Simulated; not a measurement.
CdSnF$_{6}$: consecutive steps of a trajectory

The calculation used DFT PBE+D3(BJ), scalar-relativistic, plane waves, PAW. The runs took a 420 eV cutoff, a shifted (0.5, 0.5, 0.5 steps) 2×2×2 mesh and Fermi–Dirac smearing (0.22 eV). The mesh is coarse. No spin polarisation.

16 atoms, starting at 1.10 times the perfect crystal's volume (space group R-3, the cell as given, not relaxed at this level); constant energy, velocities drawn at 2600 K, fixed cell; 30 steps of 8 fs. The run is short and not equilibrated. The time step is too long for these atoms, so the motion is inaccurate.

Positions in Å, velocities in 0.01 Å/fs, forces in eV/Å; dE is the potential energy from the first frame shown.

```xyz
16
Lattice="-2.7717 -4.8007 0.0000 -2.7717 1.6002 4.9790 -5.5434 3.2005 -4.9790" Properties=species:S:1:pos:R:3:v100:R:3:forces:R:3 pbc="T T T" time_fs=80.00 dE_eV=0.0000 T_K=2345
Cd   -3.1363   -1.6670    2.5847   -0.0527    0.4309   -0.4430    0.8749   -0.5009   -1.2706
Cd   -2.5395    1.1298   -2.4077    0.0562   -0.4672    0.2977    0.9410    1.4298   -1.5101
Sn   -5.7646    0.0307   -0.0220    0.0821    0.3630   -0.2925    0.1830    1.6992   -0.1153
Sn    0.2024    0.1903   -0.0542    0.0172    0.3041    0.4690   -0.3494    0.9150   -3.5674
F    -9.1343   -0.0556   -1.0657   -1.1016   -1.2561    1.2822   -1.5325   -0.3348   -0.6370
F    -3.8885    0.3675   -1.1813   -1.4219    1.5246    0.3536   -1.4415   -1.1575    0.7512
F    -2.9560    0.0817    3.6828    0.9930   -1.6194    0.5517   -0.4443    1.9871    0.8307
F    -5.8805   -1.6014   -0.9153    0.0471   -0.5626    0.6303    0.0961   -1.4700   -1.2422
F    -7.3030    1.1099   -0.7227    0.4119   -1.3723    0.4174    1.9696    0.0061   -0.0929
F    -6.0908   -1.6809    3.6595    0.9469    0.3340    0.4458   -0.8207   -0.5012   -1.2613
F    -1.3124   -0.0950    0.9978    2.0773   -0.7954   -1.1341   -2.1949   -0.1740    0.9759
F    -7.1620   -0.5005    1.2688    0.6889   -0.1827   -0.4880   -0.3764   -0.0658    0.7488
F    -7.7866    0.4227   -4.2629   -1.4716   -0.3450   -0.7690    0.2499    0.2613    1.1191
F    -5.1399    1.8497    0.3331   -1.8109   -0.7971   -2.3333   -0.0109    0.4659    1.4240
F    -4.6304   -0.6284    1.4696    0.5017   -0.0099    0.8707    0.1857    0.1675   -0.1925
F    -4.3345    2.5277   -3.8348   -0.5017    1.1284   -0.0710    2.6704   -2.7276    4.0397
16
Lattice="-2.7717 -4.8007 0.0000 -2.7717 1.6002 4.9790 -5.5434 3.2005 -4.9790" Properties=species:S:1:pos:R:3:v100:R:3:forces:R:3 pbc="T T T" time_fs=88.00 dE_eV=2.1294 T_K=1484
Cd   -3.1381   -1.6339    2.5458    0.0249    0.3477   -0.4871    1.3876   -1.9225   -0.0148
Cd   -2.5324    1.0964   -2.3881    0.1074   -0.3627    0.2076    0.5512    1.6147   -1.1154
Sn   -5.7575    0.0642   -0.0457    0.1192    0.2684   -0.2942    0.9588   -4.6115    0.0625
Sn    0.2029    0.2170   -0.0259    0.1338    0.3498    0.1518    3.9357    0.4895   -6.1909
F    -9.2473   -0.1615   -0.9735   -1.2688   -1.1643    0.7114    0.7097    0.7865   -2.1728
F    -4.0257    0.4707   -1.1408   -1.6644    1.0297    0.3893    0.2478   -1.2787   -0.5755
F    -2.8837   -0.0155    3.7404    0.7712   -0.8227    0.9044   -0.6478    1.9349    0.9057
F    -5.8752   -1.6703   -0.8850    0.1402   -0.9451    0.2588    0.3621   -0.4127   -0.5865
F    -7.2380    1.0002   -0.6908    0.4678   -1.1958   -0.0126   -1.6945    0.8625   -2.0239
F    -6.0284   -1.6624    3.6747    0.4661    0.1437   -0.2700   -1.5460   -0.4352   -2.2624
F    -1.1819   -0.1615    0.9229    0.1087   -1.1577   -0.0820   -7.4957   -1.6096    4.2032
F    -7.1130   -0.5162    1.2420    0.4637   -0.3122   -0.0555   -0.7322   -0.5718    1.3803
F    -7.9003    0.3994   -4.3062   -1.2820    0.1034   -0.0738    0.6834    1.9464    2.3028
F    -5.2850    1.7935    0.1696   -1.5309    0.2753   -1.4464    1.3897    4.8131    2.9416
F    -4.5872   -0.6265    1.5361    0.3647    0.2292    0.5765   -0.8604    1.0092   -1.2559
F    -4.3313    2.5736   -3.7748    0.5996    0.0431    1.6438    2.7507   -2.6150    4.4018
16
Lattice="-2.7717 -4.8007 0.0000 -2.7717 1.6002 4.9790 -5.5434 3.2005 -4.9790" Properties=species:S:1:pos:R:3:v100:R:3:forces:R:3 pbc="T T T" time_fs=96.00 dE_eV=1.2908 T_K=1766
Cd   -3.1323   -1.6114    2.5068    0.1349    0.2292   -0.4655    1.8146   -1.5271    0.6430
Cd   -2.5223    1.0718   -2.3745    0.1198   -0.2483    0.1327   -0.1901    1.7172   -1.0650
Sn   -5.7455    0.0737   -0.0691    0.1871   -0.0316   -0.2497    1.1310   -4.6132    1.3045
Sn    0.2238    0.2463   -0.0299    0.2526    0.2829    0.0030   -0.2821   -2.5466    1.6159
F    -9.3373   -0.2419   -0.9519   -0.6247   -0.8311   -0.2326    2.4607    0.8536   -2.4744
F    -4.1548    0.5323   -1.1190   -1.2527    0.5221   -0.0474    1.7789   -1.2200   -1.5742
F    -2.8326   -0.0499    3.8275    0.4098   -0.1710    1.2251   -1.1309    1.2733    0.6729
F    -5.8581   -1.7526   -0.8739    0.3263   -0.9390    0.1207    0.5537    0.4430   -0.0933
F    -7.2281    0.9185   -0.7247   -0.5219   -0.8219   -0.9650   -3.1775    0.9781   -2.6642
F    -6.0163   -1.6579    3.6163   -0.0747   -0.1130   -1.0313   -1.1162   -0.8287   -1.4852
F    -1.2950   -0.2803    0.9846   -1.7054   -1.4719    0.8449   -1.4348    0.0629    0.3596
F    -7.0878   -0.5505    1.2600    0.2670   -0.4816    0.4119   -0.2360   -0.2621    0.9202
F    -7.9917    0.4393   -4.2747   -1.0467    0.7096    0.7355    0.4749    1.0377    1.6816
F    -5.3848    1.8938    0.1017   -1.0947    1.9205   -0.2282    0.7575    3.2856    3.0553
F    -4.5720   -0.5917    1.5618   -0.0455    0.7127    0.0215   -1.1589    1.3707   -1.4760
F    -4.2386    2.5346   -3.5717    1.1087   -0.4931    2.6557   -0.2448   -0.0245    0.5793
16
Lattice="-2.7717 -4.8007 0.0000 -2.7717 1.6002 4.9790 -5.5434 3.2005 -4.9790" Properties=species:S:1:pos:R:3:v100:R:3:forces:R:3 pbc="T T T" time_fs=104.00 dE_eV=0.9068 T_K=1966
Cd   -3.1165   -1.5972    2.4713    0.2393    0.1732   -0.3979    1.2270   -0.1045    1.3273
Cd   -2.5133    1.0566   -2.3668    0.0937   -0.1358    0.0502   -0.5694    1.5600   -1.3375
Sn   -5.7276    0.0591   -0.0856    0.1661   -0.2088   -0.1668   -1.7783   -0.8399    1.2453
Sn    0.2433    0.2623   -0.0255    0.2003    0.1083    0.1570   -1.3268   -2.8259    3.1216
F    -9.3473   -0.2945   -1.0107    0.1943   -0.4118   -1.0261    1.5713    1.2107   -1.4315
F    -4.2261    0.5542   -1.1484   -0.5235    0.1256   -0.6628    1.8108   -0.7321   -1.4552
F    -2.8182   -0.0429    3.9365   -0.1424    0.2478    1.4514   -1.5877    0.7883    0.4408
F    -5.8230   -1.8206   -0.8657    0.5667   -0.6497    0.1574    0.6299    0.9811    0.2739
F    -7.3215    0.8687   -0.8452   -1.1606   -0.6564   -1.7058    0.0337   -0.1634   -0.9828
F    -6.0404   -1.6805    3.5096   -0.3298   -0.5368   -1.3024   -0.1396   -1.2573    0.1505
F    -1.4547   -0.3970    1.0581   -1.7649   -1.2234    0.7217    1.1421    1.1604   -0.9660
F    -7.0703   -0.5933    1.3079    0.2945   -0.4304    0.5775    0.3713    0.5141   -0.1050
F    -8.0678    0.5129   -4.1885   -0.8744    0.6689    1.0027    0.3735   -1.2380   -0.3666
F    -5.4601    2.1008    0.1331   -0.9613    2.3853    0.8091   -0.1011   -0.9977    2.0509
F    -4.5945   -0.5124    1.5395   -0.3618    1.2083   -0.4538   -0.3979    1.0691   -0.8639
F    -4.1539    2.4947   -3.3499    0.8031   -0.3204    2.5496   -1.2591    0.8751   -1.1018
16
Lattice="-2.7717 -4.8007 0.0000 -2.7717 1.6002 4.9790 -5.5434 3.2005 -4.9790" Properties=species:S:1:pos:R:3:v100:R:3:forces:R:3 pbc="T T T" time_fs=112.00 dE_eV=1.7132 T_K=1622
Cd   -3.0940   -1.5836    2.4431    0.2796    0.2236   -0.2811   -0.0526    1.5707    2.0753
Cd   -2.5073    1.0500   -2.3665    0.0518   -0.0411   -0.0478   -0.6507    1.1999   -1.5192
Sn   -5.7189    0.0403   -0.0958    0.0102   -0.2175   -0.1227   -3.0185    0.5745    0.1114
Sn    0.2559    0.2636   -0.0048    0.1434   -0.0781    0.3203   -0.4237   -2.9063    1.9012
F    -9.3062   -0.3078   -1.1161    0.3899    0.1058   -1.3579   -0.6089    1.3370   -0.2021
F    -4.2386    0.5524   -1.2251   -0.0354   -0.1480   -1.0578    0.5916   -0.6149   -0.4894
F    -2.8554   -0.0103    4.0597   -0.7560    0.5242    1.6046   -1.4330    0.5724    0.3135
F    -5.7674   -1.8566   -0.8487    0.8100   -0.2087    0.3206    0.5678    1.1898    0.5295
F    -7.4138    0.8135   -0.9976   -0.6462   -0.7845   -1.7901    2.4985   -0.4670    0.5678
F    -6.0690   -1.7438    3.4079   -0.2225   -1.0581   -1.0265    0.6675   -1.3086    1.2077
F    -1.5774   -0.4760    1.1001   -1.1975   -0.6663    0.3181    1.6511    1.5819   -1.0208
F    -7.0407   -0.6193    1.3524    0.4761   -0.1049    0.3910    0.5227    1.0881   -0.8132
F    -8.1316    0.5463   -4.1143   -0.6836   -0.1729    0.4602    0.5657   -2.9061   -2.3035
F    -5.5387    2.2754    0.2311   -1.0136    1.6470    1.4519   -0.1562   -2.6371    1.1135
F    -4.6299   -0.3984    1.4892   -0.2698    1.5293   -0.5790    0.8509    0.5112    0.2478
F    -4.1101    2.4833   -3.1638    0.2280    0.1041    1.9765   -1.5722    1.2145   -1.7194
16
Lattice="-2.7717 -4.8007 0.0000 -2.7717 1.6002 4.9790 -5.5434 3.2005 -4.9790" Properties=species:S:1:pos:R:3:v100:R:3:forces:R:3 pbc="T T T" time_fs=120.00 dE_eV=1.8500 T_K=1578
Cd   -3.0718   -1.5614    2.4263    0.2543    0.3481   -0.1572   -0.6844    2.0578    1.5318
Cd   -2.5050    1.0500   -2.3745    0.0122    0.0351   -0.1508   -0.5041    1.0173   -1.4790
Sn   -5.7260    0.0244   -0.1053   -0.1779   -0.1614   -0.1517   -2.7651    1.1495   -1.0026
Sn    0.2662    0.2498    0.0258    0.1318   -0.2683    0.4159    0.0666   -2.9447    1.0382
F    -9.2849   -0.2776   -1.2280   -0.1303    0.5803   -1.3033   -1.9517    0.9990    0.4712
F    -4.2318    0.5305   -1.3176   -0.0454   -0.4232   -1.0521   -0.6406   -0.7397    0.5176
F    -2.9391    0.0410    4.1932   -1.2276    0.6604    1.6632   -0.8883    0.0979   -0.0249
F    -5.6934   -1.8540   -0.8144    1.0133    0.2106    0.5330    0.4329    0.8743    0.5163
F    -7.4249    0.7431   -1.1316    0.5802   -0.9555   -1.4028    3.5383   -0.3744    1.3389
F    -6.0760   -1.8498    3.3454    0.1192   -1.5504   -0.4710    1.0147   -1.1151    1.5272
F    -1.6463   -0.5036    1.1090   -0.5456   -0.0201   -0.0564    1.5580    1.5993   -0.8225
F    -6.9941   -0.6100    1.3704    0.6350    0.3540    0.0341    0.2592    1.1710   -0.9435
F    -8.1771    0.4852   -4.1149   -0.4791   -1.2681   -0.4360    0.4410   -2.4847   -2.1085
F    -5.6223    2.3643    0.3653   -1.0621    0.5295    1.7403   -0.0826   -2.8636    0.3063
F    -4.6376   -0.2677    1.4469    0.2709    1.6643   -0.2902    1.8107    0.1533    1.1734
F    -4.1174    2.5114   -3.0336   -0.4174    0.6359    1.2128   -1.6048    1.4030   -2.0398
16
Lattice="-2.7717 -4.8007 0.0000 -2.7717 1.6002 4.9790 -5.5434 3.2005 -4.9790" Properties=species:S:1:pos:R:3:v100:R:3:forces:R:3 pbc="T T T" time_fs=128.00 dE_eV=0.6882 T_K=2100
Cd   -3.0533   -1.5279    2.4179    0.2191    0.4622   -0.0858   -0.3415    1.2639    0.5492
Cd   -2.5054    1.0556   -2.3906   -0.0111    0.1075   -0.2299   -0.1744    1.0917   -0.8250
Sn   -5.7474    0.0144   -0.1200   -0.3024   -0.0742   -0.2012   -1.0663    1.5328   -0.5183
Sn    0.2770    0.2207    0.0618    0.1455   -0.4918    0.4636    0.3556   -3.9275    0.4290
F    -9.3271   -0.2149   -1.3246   -0.8535    0.9635   -1.0563   -1.6082    0.8873    0.7443
F    -4.2459    0.4846   -1.3934   -0.3842   -0.6972   -0.7635   -1.0271   -0.6091    0.9030
F    -3.0518    0.0954    4.3258   -1.4810    0.4920    1.5227   -0.3591   -0.9266   -0.6669
F    -5.6053   -1.8229   -0.7634    1.1634    0.3730    0.6783    0.3058   -0.0749    0.1987
F    -7.3210    0.6606   -1.2221    1.7884   -1.0473   -0.9706    2.4095   -0.0774    0.7890
F    -6.0499   -1.9919    3.3325    0.4458   -1.9214    0.0730    0.5932   -0.7112    1.1507
F    -1.6646   -0.4792    1.0911   -0.0197    0.5625   -0.2865    1.0307    1.2682   -0.3102
F    -6.9391   -0.5627    1.3578    0.6259    0.7429   -0.2472   -0.3038    0.7433   -0.4411
F    -8.2083    0.3434   -4.1840   -0.3742   -1.6346   -0.8551    0.0753    0.6804    0.0457
F    -5.7086    2.3601    0.5096   -1.0986   -0.5659    1.6762   -0.0971   -2.5288   -0.6219
F    -4.5865   -0.1321    1.4428    0.9564    1.7088    0.1128    1.5636    0.0656    0.8108
F    -4.1769    2.5851   -2.9697   -1.0190    1.1895    0.3441   -1.3563    1.3222   -2.2368
```

Task: What is the next frame?

Result:
```xyz
16
Lattice="-2.7717 -4.8007 0.0000 -2.7717 1.6002 4.9790 -5.5434 3.2005 -4.9790" Properties=species:S:1:pos:R:3:v100:R:3:forces:R:3 pbc="T T T" time_fs=136.00 dE_eV=0.0410 T_K=2451
Cd   -3.0367   -1.4875    2.4126    0.2074    0.5313   -0.0626    0.0007    0.7479    0.1250
Cd   -2.5068    1.0672   -2.4113   -0.0067    0.1828   -0.2407    0.3036    1.1040    0.5085
Sn   -5.7744    0.0125   -0.1375   -0.2585    0.0229   -0.1703    2.4164    1.4538    1.4665
Sn    0.2895    0.1711    0.1000    0.1747   -0.8010    0.4781    0.5425   -5.5836    0.0159
F    -9.4215   -0.1234   -1.3970   -1.1973    1.2629   -0.7522   -0.0843    0.5862    0.7528
F    -4.2933    0.4190   -1.4398   -0.6897   -0.8413   -0.4565   -0.4769   -0.1004    0.6082
F    -3.1761    0.1197    4.4368   -1.5295   -0.1280    1.1020    0.1208   -2.1255   -1.4041
F    -5.5072   -1.7943   -0.7059    1.2657    0.1211    0.6947    0.1979   -1.1650   -0.1176
F    -7.1388    0.5756   -1.2869    2.1183   -0.8909   -1.0550   -0.7858    0.8472   -1.2046
F    -6.0046   -2.1572    3.3571    0.4473   -2.0662    0.3515   -0.5859   -0.0013    0.2201
F    -1.6495   -0.4136    1.0631    0.2520    1.0138   -0.2539    0.3066    0.9537    0.4706
F    -6.8939   -0.4912    1.3309    0.3426    0.9011   -0.2154   -1.0911    0.0350    0.5978
F    -8.2370    0.2237   -4.2517   -0.4233   -0.5797   -0.4646   -0.3173    4.5124    1.8765
F    -5.7981    2.2738    0.6335   -1.1773   -1.4809    1.2161   -0.2903   -1.9751   -1.6431
F    -4.4846    0.0057    1.4650    1.3910    1.6941    0.2617    0.5756   -0.1376   -0.0781
F    -4.2805    2.7017   -2.9786   -1.4636    1.6304   -0.5561   -0.8324    0.8485   -2.1944
```

Wall time of the runs with 16 atoms in the input: PBE+D3(BJ) single point, 2.1 s; PBE+D3(BJ) dynamics run, 70 s. They ran on 4 threads (processor not recorded). Launch command: `dft run input.yaml --threads 4 --pin off --max-ram 5120MiB --backend cpu --events-out ev --progress --plain --runs-dir out`. This isn't a like-for-like benchmark. The program was a development build.
